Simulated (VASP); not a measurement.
# CuI (Cmcm) in VASP: settings compared

Aim: see how the results for CuI move with the level of theory and the settings. Levels: HSE06+D4, PBEsol+D3, TPSS+D3(BJ). Tasks: density of states, dielectric tensor, electric field gradients.

Program: VASP 6.6.1. These are calculated values, not measurements. Logs are shortened: lines on timing, memory, paths and dates and some standing lists are left out, and cuts for length are marked.

### 1 Starting point

It takes space group Cmcm (No. 63, orthorhombic). Conventional cell: a = 7.466 Å, b = 7.422 Å, c = 4.307 Å, α = 90.00°, β = 90.00°, γ = 90.00°. I (site symmetry m2m) is surrounded by 3 Cu at 2.58 to 2.59 Å. Around Cu (site symmetry m2m) lie 2 Cu at 2.46 Å and 3 I at 2.58 to 2.59 Å.

Measurements of this composition are mostly on another form, of space group No. 216.

### 2 Density of states, HSE06+D4

Input file POSCAR:

```
CuI
5.2639
    0.709201844640     -0.705007004312      0.000000000000
    0.709201844640      0.705007004312      0.000000000000
    0.000000000000      0.000000000000      0.818214189099
I Cu
2 2
Direct
    0.2299573200      0.7700426800      0.2500000000
    0.7700426800      0.2299573200      0.7500000000
    0.5795611700      0.4204388300      0.2500000000
    0.4204388300      0.5795611700      0.7500000000
```

Input file INCAR.step1:

```
ALGO = Normal
EDIFF = 1E-5
ENCUT = 520
GGA = PE
ISIF = 2
ISMEAR = -5
LASPH = T
LCHARG = F
LMAXMIX = 4
LREAL = F
LWAVE = T
NELM = 80
NELMDL = -8
PREC = High
SIGMA = 0.05
```

Input file INCAR.step2:

```
ALGO = Normal
EDIFF = 1E-7
ENCUT = 520
GGA = PE
HFSCREEN = 0.2
ISIF = 2
ISMEAR = -5
ISTART = 1
IVDW = 13
LASPH = T
LCHARG = F
LHFCALC = T
LMAXMIX = 4
LORBIT = 11
LREAL = F
LWAVE = F
NEDOS = 2001
NELM = 80
NELMDL = -8
PREC = High
PRECFOCK = Normal
SIGMA = 0.05
```

Input file KPOINTS:

```
k-points
0
Gamma
  3 3 4
```

Potentials or basis: VASP PAW PBE potentials, release 64 (I, Cu_pv).

Run with:

```bash
$ cat potpaw_PBE.64/I/POTCAR potpaw_PBE.64/Cu_pv/POTCAR > POTCAR
$ cp INCAR.step1 INCAR
$ mpirun -np 1 vasp_std > vasp.out
$ cp INCAR.step2 INCAR
$ mpirun -np 1 vasp_std > vasp.out
```

OUTCAR:

```text
EDIFF = 1E-7
   ENCUT = 520
   GGA = PE
   HFSCREEN = 0.2
   ISIF = 2
   ISMEAR = -5
   ISTART = 1
   IVDW = 13
   LASPH = T
   LHFCALC = T
   LORBIT = 11
   LREAL = F
   NELM = 80
   NELMDL = -8
   PREC = High
   PRECFOCK = Normal

 ion  position               nearest neighbor table
   1  0.230  0.770  0.250-   4 2.58   4 2.58   3 2.59
   2  0.770  0.230  0.750-   3 2.58   3 2.58   4 2.59
   3  0.580  0.420  0.250-   4 2.46   4 2.46   2 2.58   2 2.58   1 2.59
   4  0.420  0.580  0.750-   3 2.46   3 2.46   1 2.58   1 2.58   2 2.59

  LATTYP: Found a base centered orthorhombic cell.
 ALAT       =     7.4221727400
 B/A-ratio  =     1.0059500690
 C/A-ratio  =     0.5802879859

  Lattice vectors:

 A1 = (  -3.7331675900,  -3.7110863700,   0.0000000000)
 A2 = (   3.7331675900,  -3.7110863700,   0.0000000000)
 A3 = (   0.0000000000,   0.0000000000,   4.3069976700)

Analysis of symmetry for initial positions (statically):
=====================================================================
 Subroutine PRICEL returns:
 Original cell was already a primitive cell.

 Routine SETGRP: Setting up the symmetry group for a
 base centered orthorhombic supercell.

 Subroutine GETGRP returns: Found  8 space group operations
 (whereof  4 operations were pure point group operations)
 out of a pool of  8 trial point group operations.

The static configuration has the point symmetry C_2h.
 The point group associated with its full space group is D_2h.

Analysis of symmetry for dynamics (positions and initial velocities):
=====================================================================
 Subroutine PRICEL returns:
 Original cell was already a primitive cell.

 Routine SETGRP: Setting up the symmetry group for a
 base centered orthorhombic supercell.

 Subroutine GETGRP returns: Found  8 space group operations
 (whereof  4 operations were pure point group operations)
 out of a pool of  8 trial point group operations.

The dynamic configuration has the point symmetry C_2h.
 The point group associated with its full space group is D_2h.

 Subroutine INISYM returns: Found  8 space group operations
 (whereof  4 operations are pure point group operations),
 and found     1 'primitive' translations

----------------------------------------------------------------------------------------

                                     Primitive cell

  volume of cell :     119.3392

  direct lattice vectors                    reciprocal lattice vectors
     3.733167590 -3.711086370  0.000000000     0.133934518 -0.134731437  0.000000000
     3.733167590  3.711086370  0.000000000     0.133934518  0.134731437  0.000000000
     0.000000000  0.000000000  4.306997670     0.000000000  0.000000000  0.232180297

  length of vectors
     5.263905613  5.263905613  4.306997670     0.189976354  0.189976354  0.232180297

  position of ions in fractional coordinates (direct lattice)
     0.229957320  0.770042680  0.250000000
     0.770042680  0.229957320  0.750000000
     0.579561170  0.420438830  0.250000000
     0.420438830  0.579561170  0.750000000

  ion indices of the primitive-cell ions
   primitive index   ion index
                 1           1
                 2           2
                 3           3
                 4           4

----------------------------------------------------------------------------------------

 KPOINTS: k-points

Automatic generation of k-mesh.
 Grid dimensions read from file:
 generate k-points for:    3    3    4

 Generating k-lattice:

  Cartesian coordinates                     Fractional coordinates (reciprocal lattice)
     0.044644839 -0.044910479  0.000000000     0.333333333  0.000000000  0.000000000
     0.044644839  0.044910479  0.000000000     0.000000000  0.333333333  0.000000000
     0.000000000  0.000000000  0.058045074     0.000000000  0.000000000  0.250000000

  Length of vectors
     0.063325451  0.063325451  0.058045074

  Shift w.r.t. Gamma in fractional coordinates (k-lattice)
     0.000000000  0.000000000  0.000000000

 TETIRR: Found     50 inequivalent tetrahedra from      216

 Subroutine IBZKPT returns following result:
 ===========================================

 Found     12 irreducible k-points:

 Following reciprocal coordinates:
            Coordinates               Weight
  0.000000  0.000000  0.000000      1.000000
  0.333333 -0.000000  0.000000      4.000000
  0.333333  0.333333  0.000000      2.000000
 -0.333333  0.333333  0.000000      2.000000
  0.000000  0.000000  0.250000      2.000000
  0.333333 -0.000000  0.250000      8.000000
  0.333333  0.333333  0.250000      4.000000
 -0.333333  0.333333  0.250000      4.000000
  0.000000  0.000000  0.500000      1.000000
  0.333333 -0.000000  0.500000      4.000000
  0.333333  0.333333  0.500000      2.000000
 -0.333333  0.333333  0.500000      2.000000
   k-points           NKPTS =     12   k-points in BZ     NKDIM =     36   number of bands    NBANDS=     28
   number of dos      NEDOS =   2001   number of ions     NIONS =      4
   total plane-waves  NPLWV =  51200
   dimension x,y,z NGX =    40 NGY =   40 NGZ =   32
   dimension x,y,z NGXF=    64 NGYF=   64 NGZF=   54
   ions per type =               2   2
   NGX,Y,Z   is equivalent  to a cutoff of  12.63, 12.63, 12.35 a.u.
   NGXF,Y,Z  is equivalent  to a cutoff of  20.21, 20.21, 20.84 a.u.
 SYSTEM =  unknown system
   PREC   = high      normal or accurate (medium, high low for compatibility)
   ISTART =      1    job   : 0-new  1-cont  2-samecut
   ICHARG =      0    charge: 1-file 2-atom 10-const
   ISPIN  =      1    spin polarized calculation?
   LNONCOLLINEAR =      F non collinear calculations
   LSORBIT =      F    spin-orbit coupling
   LASPH  =      T    aspherical Exc in radial PAW
   ENCUT  =  520.0 eV  38.22 Ry    6.18 a.u.   9.79  9.79  8.01*2*pi/ulx,y,z
   NELM   =     80;   NELMIN=  2; NELMDL= -8     # of ELM steps
   EDIFF  = 0.1E-06   stopping-criterion for ELM
   LREAL  =      F    real-space projection
   EDIFFG = 0.1E-05   stopping-criterion for IOM
   NSW    =      0    number of steps for IOM
   IBRION =     -1    ionic relax: 0-MD 1-quasi-New 2-CG
   NFREE  =      0    steps in history (QN), initial steepest desc. (CG)
   ISIF   =      2    stress and relaxation
   ISYM   =      3    0-nonsym 1-usesym 2-fastsym
   POTIM  = 0.5000    time-step for ionic-motion
   TEBEG  =    0.0;   TEEND  =   0.0 temperature during run
   PSTRESS=    0.0 pullay stress
   NELECT =      48.0000    total number of electrons
   NUPDOWN=      -1.0000    fix difference up-down
   EMIN   =  10.00;   EMAX   =-10.00  energy-range for DOS
   EFERMI =   0.00;   METHOD = LEGACY
   ISMEAR =    -5;   SIGMA  =   0.05  broadening in eV -4-tet -1-fermi 0-gaus
   EFERMI_NEDOS =   21; number of points for ismear=-14 and -15
   IALGO  =     38    algorithm
   IMIX   =      1    mixing-type and parameters
     AMIX     =   0.40;   BMIX     =  1.00
     AMIX_MAG =   1.60;   BMIX_MAG =  1.00
  volume/ion in A,a.u.               =      29.83       201.34
  Fermi-wavevector in a.u.,A,eV,Ry     =   1.208447  2.283633 19.869180  1.460344
  Thomas-Fermi vector in A             =   2.344054
   LORBIT       =     11    0 simple, 1 ext, 2 COOP (PROOUT), +10 PAW based schemes
   GGA     = PE    functional components
   LHFCALC =     T    Hartree Fock is set to
   PRECFOCK=normal    Normal, Fast or Accurate (Low or Medium for compatibility)
   ENCUT4O =  -1.0   cutoff for four orbital integrals eV
   NKREDX  =     1    reduce k-point grid by
   NKREDY  =     1    reduce k-point grid by
   NKREDZ  =     1    reduce k-point grid by
   AEXX    =    0.2500 exact exchange contribution
   HFSCREEN=    0.2000 screening length (either q_TF or 0.3 A-1)
   HFSCREENC=   0.2000 screening length for correlation (either q_TF or 0.3 A-1)
   ENCUTFOCK=  -1.0 apply spherical cutoff to Coloumb kernel
   IVDW    =    13    specifies the selected vdW correction
   LEPSILON=     F    determine dielectric tensor
   LRPA    =     F    only Hartree local field effects (RPA)
 non-spin polarized calculation
 Fermi weights with tetrahedron method with Bloechl corrections
  energy-cutoff  :      520.00
  volume of cell :      119.34
 maximum number of plane-waves:      3232
  NGX = 30; NGY = 30; NGZ = 28

 number of electron      48.0000143 magnetization

 Free energy of the ion-electron system (eV)
  ---------------------------------------------------
  ext. energy  EPLUGINS =         0.00000000
  ---------------------------------------------------
  free energy    TOTEN  =       -12.62009624 eV

  energy without entropy =      -12.62009624  energy(sigma->0) =      -12.62009624

 E-fermi :   2.9045     XC(G=0):  -7.1846

 val. band max:        2.8984201266   @ k =   0.0000   0.0000   0.0000
 cond. band min:       5.1527553594   @ k =   0.0000   0.0000   0.0000
 fundamental gap:      2.2543352328
 Fermi energy:         2.9045067178

 k-point     1 :       0.0000    0.0000    0.0000
  band No.  band energies     occupation
      1     -70.2735      2.00000
      2     -70.2268      2.00000
      3     -70.2085      2.00000
      4     -70.1947      2.00000
      5     -70.1362      2.00000
      6     -70.1276      2.00000
[... 20 lines left out ...]
     27       6.6011      0.00000
     28       8.7829      0.00000

 k-point     2 :       0.3333   -0.0000    0.0000
  band No.  band energies     occupation
      1     -70.2736      2.00000
      2     -70.2269      2.00000
      3     -70.2085      2.00000
      4     -70.1945      2.00000
      5     -70.1360      2.00000
      6     -70.1280      2.00000
[... 302 lines left out ...]
 k-point    12 :      -0.3333    0.3333    0.5000
  band No.  band energies     occupation
      1     -70.2507      2.00000
      2     -70.2507      2.00000
      3     -70.2011      2.00000
      4     -70.2011      2.00000
      5     -70.1320      2.00000
      6     -70.1320      2.00000
[... 20 lines left out ...]
     27       8.3728      0.00000
     28       8.3728      0.00000

------------------------ aborting loop because EDIFF is reached ----------------------------------------

  DFT-D4 for vdW energy calculation

  Edisp (eV):   -1.27593

  FORCE on cell =-STRESS in cart. coord.  units (eV):
  Direction    XX          YY          ZZ          XY          YZ          ZX
  --------------------------------------------------------------------------------------
  -------------------------------------------------------------------------------------
  Total      -1.33483    -1.02406    -0.21666     0.00000     0.00000     0.00000
  in kB     -17.92058   -13.74846    -2.90875     0.00000     0.00000     0.00000
  external pressure =      -11.53 kB  Pullay stress =        0.00 kB

 VOLUME and BASIS-vectors are now :
 -----------------------------------------------------------------------------
  energy-cutoff  :      520.00
  volume of cell :      119.34
      direct lattice vectors                 reciprocal lattice vectors
     3.733167590 -3.711086370  0.000000000     0.133934518 -0.134731437  0.000000000
     3.733167590  3.711086370  0.000000000     0.133934518  0.134731437  0.000000000
     0.000000000  0.000000000  4.306997670     0.000000000  0.000000000  0.232180297

 POSITION                                       TOTAL-FORCE (eV/Angst)
 -----------------------------------------------------------------------------------
      3.73317      2.00430      1.07675         0.000000      0.022957      0.000000
      3.73317     -2.00430      3.23025         0.000000     -0.022957      0.000000
      3.73317     -0.59052      1.07675         0.000000     -0.220360      0.000000
      3.73317      0.59052      3.23025         0.000000      0.220360      0.000000
 -----------------------------------------------------------------------------------
    total drift:                               -0.000000     -0.000000      0.000000

  FREE ENERGIE OF THE ION-ELECTRON SYSTEM (eV)
  ---------------------------------------------------
  free  energy   TOTEN  =       -13.8960293345 eV

  energy  without entropy=      -13.8960293345  energy(sigma->0) =      -13.89602933

 total charge

# of ion       s       p       d       tot
------------------------------------------
    1        1.500   2.854   0.037   4.391
    2        1.500   2.854   0.037   4.391
    3        0.210   6.127   9.107  15.444
    4        0.210   6.127   9.107  15.444
--------------------------------------------------
tot          3.420  17.962  18.288  39.670
```

Wall time 39 min (1 thread of Intel Xeon 6975P-C (Granite Rapids), shared host); peak memory 0.32 GiB.

What came out:

```
Free energy                                           : -13.8960 eV
Pressure                                              : -1.2 GPa
Largest force                                         : 0.220 eV/Å
Band gap on the k mesh                                : 2.25 eV, direct
Valence electrons inside the program's atomic spheres : I 4.39; Cu 15.44
Dispersion energy per atom                            : -0.319 eV
```

Forces in eV/Å, atoms in the order of the input:
```
I    0.000  0.023  0.000
I    0.000 -0.023  0.000
Cu   0.000 -0.220  0.000
Cu   0.000  0.220  0.000
```

Levels at points of the mesh, in eV from the valence-band top:
```
           k point  band 20  band 21  band 22  band 23  band 24  band 25  band 26  band 27  band 28
(0.00, 0.00, 0.00)    -2.62    -2.00    -1.86    -0.89     0.00     2.25     2.79     3.70     5.88
(0.00, 0.00, 0.50)    -2.65    -2.41    -2.41    -1.82    -1.82     5.00     5.00     5.06     5.06
```

States per cell in windows of 1 eV (zero at the valence-band top; states under -8 eV left out):
| from (eV) | total | Cu3_d | Cu4_d | I1_p | I2_p | Cu3_s | Cu4_s |
| --- | --- | --- | --- | --- | --- | --- | --- |
| -8.0 | 0.00 | 0.00 | 0.00 | 0.00 | 0.00 | 0.00 | 0.00 |
| -7.0 | 0.01 | 0.00 | 0.00 | 0.00 | 0.00 | 0.00 | 0.00 |
| -6.0 | 3.40 | 0.36 | 0.36 | 0.49 | 0.49 | 0.11 | 0.11 |
| -5.0 | 6.77 | 1.33 | 1.33 | 0.90 | 0.90 | 0.03 | 0.03 |
| -4.0 | 6.64 | 2.45 | 2.45 | 0.26 | 0.26 | 0.01 | 0.01 |
| -3.0 | 10.27 | 3.95 | 3.95 | 0.39 | 0.39 | 0.03 | 0.03 |
| -2.0 | 4.77 | 1.00 | 1.00 | 0.74 | 0.74 | 0.01 | 0.01 |
| -1.0 | 0.75 | 0.17 | 0.17 | 0.12 | 0.12 | 0.00 | 0.00 |
| 0.0 | 0.00 | 0.00 | 0.00 | 0.00 | 0.00 | 0.00 | 0.00 |
| 1.0 | 0.00 | 0.00 | 0.00 | 0.00 | 0.00 | 0.00 | 0.00 |
| 2.0 | 0.05 | 0.00 | 0.00 | 0.00 | 0.00 | 0.00 | 0.00 |
| 3.0 | 1.94 | 0.04 | 0.04 | 0.11 | 0.11 | 0.11 | 0.11 |
| 4.0 | 2.55 | 0.06 | 0.06 | 0.15 | 0.15 | 0.13 | 0.13 |
| 5.0 | 3.05 | 0.06 | 0.06 | 0.16 | 0.16 | 0.08 | 0.08 |
| 6.0 | 0.41 | 0.01 | 0.01 | 0.01 | 0.01 | 0.01 | 0.01 |
| 7.0 | 0.00 | 0.00 | 0.00 | 0.00 | 0.00 | 0.00 | 0.00 |

Caveat: the PAW data sets were made with another functional, which shifts forces and pressure a little; spin-orbit coupling is left out, which moves the levels of the heavy elements.

[end of part 1 of 2]
